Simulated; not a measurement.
# Equation of state of TbSb under LDA

The structure is cubic, space group Fm-3m (No. 225). The conventional cell has a = 6.170 Å, b = 6.170 Å, c = 6.170 Å, α = 90.00°, β = 90.00°, γ = 90.00°. Around Tb (site symmetry m-3m) lie 6 Sb at 3.08 Å. Sb (site symmetry m-3m) has 6 Tb at 3.08 Å as nearest neighbours.

The cell was scaled at fixed shape and fractions and run with an electronic-structure code, all-electron LAPW, scalar-relativistic; LDA, k mesh 8 × 8 × 8 on the cell of 2 atoms, fermi-dirac occupations of 0.05 eV, collinear spin, ferromagnetic start, no spin-orbit coupling. Energies are those that the program minimises, any entropy of the smearing included. For a metal such a mesh isn't converged to the digits shown. The magnetic state is the one that the start led to, which needn't be the lowest. Plain semilocal runs treat an open f shell poorly.

```csv
V (Å³/atom),energy over the lowest row (meV/atom)
27.5990,0.35
28.1862,0.00
28.7734,4.09
29.3606,?
29.9479,23.91
30.5351,38.84
31.1223,56.72
```

Fit the third-order Birch-Murnaghan form, give V0, B0 and B′, and predict the energy left open.

With y = (V0/V)^(2/3), E = E0 + (9 V0 B0/16) [(y - 1)³ B′ + (y - 1)² (6 - 4y)]. Least squares through the rows shown give V0 = 27.9343 Å³/atom, E0 = -0.42 meV, B0 = 60.38 GPa (1 eV/Å³ = 160.218 GPa) and B′ = 4.04, with a largest miss of 0.02 meV. At V = 29.3606 the form with these constants gives 12.20 meV; the run gave 12.20 meV an atom.

Timing: the LDA equation of state behind this (2 atoms in its input) took 3.1 min of wall time on 2 threads of AMD EPYC 7R43 (Zen 3). The host was shared, and the program was a development build.
